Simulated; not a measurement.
**CrBr2: equation of state with r2SCAN**

CrBr2:

```xyz
3
Lattice="3.7447 -1.8311 0.0000 3.7447 1.8311 0.0000 -0.7268 0.0000 6.4659" Properties=species:S:1:pos:R:3 pbc="T T T"
Br    2.0956    0.0000    4.9579
Br    4.6669    0.0000    1.5080
Cr    0.0000    0.0000    0.0000
```

The cell is a database's computed one.

- Program: an electronic-structure code
- Task: equation of state
- Functional: r2SCAN
- Potentials or basis: all-electron LAPW, scalar-relativistic
- Basis error allowed: 0.002 eV/atom
- k mesh: 8 × 8 × 4
- Occupations: fermi-dirac, width 0.05 eV
- Spin: collinear spin, ferromagnetic start
- Starting moments: [0.0, 0.0, 3.0] μB

```json
{
 "Equilibrium volume": "29.02 Å³/atom",
 "Bulk modulus at fixed shape and positions": "41 GPa",
 "Pressure derivative of the bulk modulus": "4.6"
}
```

Energy against volume, from the lowest point:
```csv
volume (Å³/atom),energy (meV/atom)
27.783,7.19
28.374,1.86
28.966,0.00
29.557,1.22
30.148,5.21
30.739,11.69
31.330,20.35
```

All runs of the series together: 3.9 min on 4 threads of Intel(R) Xeon(R) Platinum 8488C (Sapphire Rapids), on a shared host.

Caveat: the cell was scaled at fixed shape and fractional positions, which overstates the stiffness of a crystal with free parameters, most of all of layers and chains.
